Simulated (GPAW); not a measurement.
**NaBi in GPAW: the effect of volume over the given one**

The system is NaBi.

```
Bi Na
1.0
     3.46104    0.00000    0.00000
     0.00000    3.46104    0.00000
     0.00000    0.00000    4.94694
Bi Na
1 1
Direct
  0.00000 0.00000 0.00000
  0.50000 0.50000 0.50000
```

The cell is a database's computed one.

| Property | Result |
| --- | --- |
| Program | GPAW 26.7.0 |
| Functional | LDA |
| Potentials or basis | the program's PAW data sets (release 1.2.1) made for this functional |
| Cutoff | 680 eV |
| Basis | pw |
| k mesh | 8 × 8 × 6 |
| Occupations | fermi-dirac, width 0.05 eV |
| Spin | no spin polarisation |
| Task of each run | Fermi surface |

The series moves volume over the given one from these settings.

```csv
volume over the given one,pressure (GPa),energy per atom (eV/atom)
1,-2.018,-3.78
0.95,-0.4108,-3.791
0.9,?,?
0.85,4.615,-3.758
0.8,8.469,-3.701
1.05,-3.218,-3.757
```

**Question.** What does the run at 0.9 give?

**Answer.** Pressure (GPa) 1.739; energy per atom (eV/atom) -3.786.

Worked out: A parabola through the other rows of the pressure, of slope -52.5 GPa per unit of volume over the given one there, gives 1.84 GPa, against the run's 1.74. A parabola through the other rows of the energy per atom, of slope -0.399 eV/atom per unit of volume over the given one there, gives -3.78 eV/atom, against the run's -3.79.

Time and hardware: the GPAW run behind this (2 atoms in its input) took 3.7 min of wall time on one thread of AMD EPYC 9R45 (Zen 5). The host was shared with other jobs.
